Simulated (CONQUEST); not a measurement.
# SnPd (Pnma) in CONQUEST: reference runs

Aim: a first look at SnPd with PBEsol, on the cell as given and on a disturbed one.

All numbers are computed with CONQUEST 1.3; they aren't measurements. Logs are shortened: lines on timing, memory, paths and dates and some standing lists are left out, and cuts for length are marked.

## 1. The crystal as given

Symmetry: Pnma, No. 62, orthorhombic system. Conventional cell: a = 6.005 Å, b = 4.006 Å, c = 6.502 Å, α = 90.00°, β = 90.00°, γ = 90.00°. Sn (site symmetry m) is surrounded by 6 Pd at 2.66 to 2.82 Å. Pd (site symmetry m) is surrounded by 6 Sn at 2.66 to 2.82 Å.

The cell is a database's computed one.

## 2. Single point, PBEsol

Input file Conquest_input:

```
IO.Title SnPd
IO.Coordinates coords.dat
IO.FractionalAtomicCoords T
IO.Iprint 2
IO.Iprint_init 1
General.NumberOfSpecies 2
General.PseudopotentialType hamann
AtomMove.TypeOfRun static
AtomMove.FullStress T
Grid.GridCutoff 120
DM.SolutionMethod diagon
Diag.MPMesh T
Diag.GammaCentred T
Diag.MPMeshX 7
Diag.MPMeshY 5
Diag.MPMeshZ 4
Diag.kT 0.00183747
minE.SCTolerance 1e-6
SC.MaxIters 100
IO.AtomChargeOutput T
IO.DumpChargeDensity T
IO.DumpESPot T
%block ChemicalSpeciesLabel
1 118.710 Sn
2 106.420 Pd
%endblock
```

Input file coords.dat:

```
    7.5706259594     0.0000000000     0.0000000000
    0.0000000000    11.3470437243     0.0000000000
    0.0000000000     0.0000000000    12.2866802010
8
  0.2500000000   0.6927845900   0.9066880500 1 T T T
  0.7500000000   0.3072154100   0.0933119500 1 T T T
  0.2500000000   0.1927845900   0.5933119500 1 T T T
  0.7500000000   0.8072154100   0.4066880500 1 T T T
  0.2500000000   0.5087773300   0.3061786000 2 T T T
  0.7500000000   0.4912226700   0.6938214000 2 T T T
  0.2500000000   0.0087773300   0.1938214000 2 T T T
  0.7500000000   0.9912226700   0.8061786000 2 T T T
```

Potentials or basis: PseudoDojo NC PBEsol, DZP, grid cutoff 120 Ha.

On the command line:

```sh
$ OMP_NUM_THREADS=1 Conquest
```

Output:

```text
Simulation cell dimensions:     7.5706 a0 x    11.3470 a0 x    12.2867 a0

      Atomic coordinates (a0)
         Atom         X         Y         Z  Species
            1    1.8927    7.8611   11.1402        1
            2    5.6780    3.4860    1.1465        1
            3    1.8927    2.1875    7.2898        1
            4    5.6780    9.1595    4.9968        1
            5    1.8927    5.7731    3.7619        2
            6    5.6780    5.5739    8.5248        2
            7    1.8927    0.0996    2.3814        2
            8    5.6780   11.2474    9.9053        2

         Monkhorst-Pack mesh:   7 x   5 x   4 gamma-centred
        This calculation includes non-local pseudopotentials,
         with a maximum core radius of      7.49378415

    Job title: SnPd
    Job to be run: static calculation

    Ground state search:
      Support functions represented with PAO basis
      1:1 PAO to SF mapping
      Non-spin-polarised electrons
      Solving for the K matrix using diagonalisation
      Using Fermi-Dirac smearing

    Integration grid size:     40 x   60 x   64

    Integration grid spacing:  0.189 a0 x 0.189 a0 x 0.192 a0

    Number of species:  2
    --------------------------------------------------------
    |   #  mass (au)  Charge (e)  SF Rad (a0)  NSF  Label  |
    --------------------------------------------------------
    |   1    118.710      14.000        7.871   18  Sn     |
    |   2    106.420      18.000        7.871   19  Pd     |
    --------------------------------------------------------
          SCF tolerance:                 0.00000100
          SCF iterations:               100

    LibXC version:  6. 2. 2
    Using the GGA functional Perdew, Burke & Ernzerhof SOL
    Using the GGA functional Perdew, Burke & Ernzerhof SOL

           radial cut-off to be used is taken to be max PAO cut-off radius for this species:    7.493784

           greatest ang. mom. for making density from PAOs:  2

           radial cut-off to be used is taken to be max PAO cut-off radius for this species:    7.492897

           greatest ang. mom. for making density from PAOs:  2
    Minimum blocs/proc is     2400. Maximum blocs/proc is     2400
    set_atom_dens: In set_atomic_density, electrons :     128.000000000000
 matrix_size & matrix_size_padH =          148         148

    Screened ion int: energy:    -677.030994126026 Ha

    new_SC_potl: Starting.  Tolerance:  0.10000E-05

    PulayMixSC: Starting Pulay mixing, A_up =  0.500 A_dn =  0.500
    PulayMixSC: Spin non-polarised calculation.
          Harris-Foulkes Energy            :      -856.254099049645220 Ha
          GroundState Energy (E-(1/2)TS)   :      -856.254284219675128 Ha
          Free Energy (E-TS)               :      -856.254469389704923 Ha
          DFT Total Energy                 :      -856.156465966617816 Ha
          Total number of electrons        :       128.000000000000512
    PulayMixSC: Pulay iteration     1 residual:              0.13262E-02
          Harris-Foulkes Energy            :      -856.220938442334273 Ha
          GroundState Energy (E-(1/2)TS)   :      -856.221173881866889 Ha
          Free Energy (E-TS)               :      -856.221409321399506 Ha
          DFT Total Energy                 :      -856.171917696586092 Ha
          Total number of electrons        :       128.000076680020868
    PulayMixSC: Pulay iteration     2 residual:              0.62207E-03
          Harris-Foulkes Energy            :      -856.211355290880078 Ha
          GroundState Energy (E-(1/2)TS)   :      -856.211578314999315 Ha
          Free Energy (E-TS)               :      -856.211801339118438 Ha
          DFT Total Energy                 :      -856.195577714014462 Ha
          Total number of electrons        :       128.000104321305002
    PulayMixSC: Pulay iteration     3 residual:              0.45711E-03
          Harris-Foulkes Energy            :      -856.207378483511889 Ha
          GroundState Energy (E-(1/2)TS)   :      -856.207610850457854 Ha
          Free Energy (E-TS)               :      -856.207843217403820 Ha
          DFT Total Energy                 :      -856.207226367787143 Ha
          Total number of electrons        :       128.000134264098335
    PulayMixSC: Pulay iteration     4 residual:              0.69254E-04
          Harris-Foulkes Energy            :      -856.207329726779790 Ha
          GroundState Energy (E-(1/2)TS)   :      -856.207561882530172 Ha
          Free Energy (E-TS)               :      -856.207794038280667 Ha
          DFT Total Energy                 :      -856.207312944340401 Ha
          Total number of electrons        :       128.000147514980227
    PulayMixSC: Pulay iteration     5 residual:              0.11976E-04
          Harris-Foulkes Energy            :      -856.207325374241691 Ha
          GroundState Energy (E-(1/2)TS)   :      -856.207557573842450 Ha
          Free Energy (E-TS)               :      -856.207789773443096 Ha
          DFT Total Energy                 :      -856.207325168565944 Ha
          Total number of electrons        :       128.000148146025651
    PulayMixSC: Pulay iteration     6 residual:              0.20641E-05
          Harris-Foulkes Energy            :      -856.207325330293997 Ha
          GroundState Energy (E-(1/2)TS)   :      -856.207557490207932 Ha
          Free Energy (E-TS)               :      -856.207789650121754 Ha
          DFT Total Energy                 :      -856.207325324905241 Ha
          Total number of electrons        :       128.000148711988629
    PulayMixSC: Pulay iteration     7 residual:              0.41281E-06
    PulayMixSC: Reached SCF tolerance of  0.41281E-06 after      7 iterations
      | Number of electrons      =       128.000149
      |* band energy as 2Tr[K.H] =      -131.996959952866973 Ha
      |  screened ion-ion energy =      -677.030994126026030 Ha
      |  Ha correction           =         4.062919930196713 Ha
      |  XC correction           =       -51.242285547048859 Ha
      | GS Energy as E-(1/2)TS   =      -856.207557490207932 Ha
      | Free Energy as E-TS      =      -856.207789650121754 Ha
      |* Harris-Foulkes energy   =      -856.207325330293997 Ha
      |* DFT total energy        =      -856.207325324905241 Ha
      |  estimated accuracy      =        -0.000000005388756 Ha

    force: Forces on atoms (Ha/a0)
    force:  Atom   X              Y              Z
    force:     1  -0.0000000000   0.0003970618  -0.0013625270
    force:     2  -0.0000000000  -0.0003970618   0.0013625270
    force:     3  -0.0000000000   0.0003970618   0.0013625270
    force:     4   0.0000000000  -0.0003970618  -0.0013625270
    force:     5  -0.0000000000   0.0017171757   0.0018062840
    force:     6   0.0000000000  -0.0017171757  -0.0018062840
    force:     7   0.0000000000   0.0017171757  -0.0018062840
    force:     8   0.0000000000  -0.0017171757   0.0018062840

    force: Maximum force :        0.00180628(Ha/a0) on atom         8 in z direction
    force: Force Residual:        0.00202799 Ha/a0
    force: Total stress:          1.32480988    -0.00000000     0.00000000 GPa
                            -0.00000000     0.51781490    -0.00000000
                            -0.00000000    -0.00000000     1.10084885
    force: Average pressure:     -0.98115788 GPa

    force: Finished force
    get_E_and_F: Change in energy during last step of electronic optimisation:  0.43948E-07

    BIBLIOGRAPHY: Please consider citing the following references in the conquest.bib file

    CONQUEST:         Bowler2002pt, Miyazaki2004, Nakata2020
    Basis:            Bowler2019
    DM:               Bowler:2006xr
    Pseudopotentials: Hamann2013, Bowler2019
    XC references from LibXC:
```

It took 2.4 min on 1 thread of Intel Xeon Platinum 8375C at 2.90GHz (Ice Lake), shared host; peak memory 1.7 GiB.

Results:

| Item | Value |
| --- | --- |
| Free energy | -23298.6009 eV |
| Pressure | -1.0 GPa |
| Largest force | 0.128 eV/Å |
| Band gap on the k mesh | none (metal or under the smearing width) |
| Mulliken charges | Sn +0.54; Pd -0.54 e |

Forces in eV/Å, atoms in the order of the input:
```
Sn   0.000  0.020 -0.070
Sn   0.000 -0.020  0.070
Sn   0.000  0.020  0.070
Sn   0.000 -0.020 -0.070
Pd   0.000  0.088  0.093
Pd   0.000 -0.088 -0.093
Pd   0.000  0.088 -0.093
Pd   0.000 -0.088  0.093
```

Levels at points of the mesh, in eV from the Fermi level:
| k point | band 60 | band 61 | band 62 | band 63 | band 64 | band 65 | band 66 | band 67 | band 68 | band 69 |
| --- | --- | --- | --- | --- | --- | --- | --- | --- | --- | --- |
| (0.00, 0.00, 0.00) | -2.55 | -1.44 | -1.39 | -1.09 | -0.93 | 0.66 | 0.99 | 3.25 | 3.90 | 3.96 |
| (0.00, 0.00, 0.50) | -2.57 | -1.33 | -1.33 | -0.11 | -0.11 | 0.91 | 0.91 | 2.39 | 2.39 | 4.18 |

Caveat: Mulliken charges move with the basis; the basis of atomic orbitals isn't converged, which shifts pressures, moduli and gaps.

## 3. Single point, PBEsol (atoms moved at random, drawn with an rms of 0.05 Å)

Conquest_input, as its differences from that of step 2:

```diff
@@ -20,4 +20,2 @@
 IO.AtomChargeOutput T
-IO.DumpChargeDensity T
-IO.DumpESPot T
 %block ChemicalSpeciesLabel
```

Input file coords.dat:

```
    7.5706259594     0.0000000000     0.0000000000
    0.0000000000    11.3470437243     0.0000000000
    0.0000000000     0.0000000000    12.2866802010
8
  0.2577920000   0.6866060000   0.9031170000 1 T T T
  0.7567040000   0.3077710000   0.0936930000 1 T T T
  0.2510370000   0.1842360000   0.5795420000 1 T T T
  0.7536810000   0.7959240000   0.4164910000 1 T T T
  0.2516220000   0.5115740000   0.3084900000 2 T T T
  0.7516310000   0.4895720000   0.6895780000 2 T T T
  0.2588300000   0.0100450000   0.2017540000 2 T T T
  0.7514230000   0.9939200000   0.8039760000 2 T T T
```

Potentials or basis: PseudoDojo NC PBEsol, DZP, grid cutoff 120 Ha.

On the command line:

```sh
$ OMP_NUM_THREADS=1 Conquest
```

Wall time 3.5 min (1 thread of Intel Xeon Platinum 8375C at 2.90GHz (Ice Lake), shared host); peak memory 1.7 GiB.

The run converged. Its results:

| Property | Result |
| --- | --- |
| Free energy | -23298.4725 eV |
| Pressure | -0.4 GPa |
| Largest force | 1.053 eV/Å |
| Band gap on the k mesh | none (metal or under the smearing width) |
| Mulliken charges | Sn +0.52, +0.54, +0.55; Pd -0.55, -0.54, -0.53 e |

Forces on the atoms (eV/Å):
```
Sn  -0.173  0.411  0.252
Sn  -0.061 -0.154 -0.018
Sn   0.022  0.239  0.805
Sn   0.027  0.679 -0.804
Pd   0.080 -0.021 -0.127
Pd   0.087 -0.657  0.331
Pd  -0.075 -0.355 -0.659
Pd   0.054 -0.156  0.229
```

Stress tensor (GPa, compression positive):
```
-1.60 -0.02 -0.04
-0.02  0.04 -0.43
-0.04 -0.43  0.38
```

Levels at points of the mesh, in eV from the Fermi level:
```csv
k point,band 60,band 61,band 62,band 63,band 64,band 65,band 66,band 67,band 68,band 69
"(0.00, 0.00, 0.00)",-2.57,-1.53,-1.35,-1.05,-0.92,0.65,1.03,3.35,3.87,3.90
"(0.00, 0.00, 0.50)",-2.56,-1.36,-1.30,-0.14,-0.10,0.83,1.03,2.37,2.50,4.13
```

Caveat: Mulliken charges move with the basis; the basis of atomic orbitals isn't converged, which shifts pressures, moduli and gaps.
